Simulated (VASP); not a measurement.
The system is SrNbO3.

```
CELL_PARAMETERS angstrom
4.06969 0.00000 0.00000
0.00000 4.06969 0.00000
0.00000 0.00000 4.06969
ATOMIC_POSITIONS crystal
Sr 0.50000 0.50000 0.50000
Nb 0.00000 0.00000 0.00000
O 0.00000 0.50000 0.00000
O 0.00000 0.00000 0.50000
O 0.50000 0.00000 0.00000
```

The cell comes from a database or a generator and needn't be the stable form of this composition.

* Program: VASP 6.6.1
* Task: relaxation of cell and atoms
* Functional: PBEsol
* Potentials or basis: VASP PAW PBE potentials, release 64 (Sr_sv, Nb_sv, O)
* Cutoff: 600 eV
* k mesh: 10 × 10 × 10
* Occupations: methfessel-paxton, width 0.1 eV
* Spin: no spin polarisation

At the start: pressure -6.8 GPa; volume 13.48 Å³/atom.

Q: How do energy, volume and symmetry change on relaxing?

A: Over 3 steps the energy falls by 11.5 meV/atom and the volume is 12.96 Å³/atom (-3.8 %); space group Pm-3m (No. 221, to 0.05 Å).

The path:
```tsv
step	energy change (eV)	largest force (eV/Å)	pressure (GPa)	volume (Å³)
1	0.0000	0.0000	-6.81	67.40
2	0.0218	0.0000	9.33	61.97
3	-0.0573	0.0000	-0.07	64.82
```

Final structure:
```yaml
crystal:
  lattice:
    - [4.01709, 0.00000, 0.00000]
    - [0.00000, 4.01709, 0.00000]
    - [0.00000, 0.00000, 4.01709]
  atoms:
    - { symbol: Sr, position: [0.50000, 0.50000, 0.50000] }
    - { symbol: Nb, position: [0.00000, 0.00000, 0.00000] }
    - { symbol: O, position: [0.00000, 0.50000, 0.00000] }
    - { symbol: O, position: [0.00000, 0.00000, 0.50000] }
    - { symbol: O, position: [0.50000, 0.00000, 0.00000] }
```

Caveat: the PAW data sets were made with another functional, which shifts forces and pressure a little; an odd number of electrons without spin polarisation forces a metal; a magnetic or distorted state may lie lower.

Run time: the PBEsol cell relaxation behind this (5 atoms in its input) took 89 s on 2 MPI ranks of Intel Xeon Platinum 8488C (Sapphire Rapids). The command was `mpirun -np 2 vasp_std > vasp.out`. The host was shared, so the time is rough.
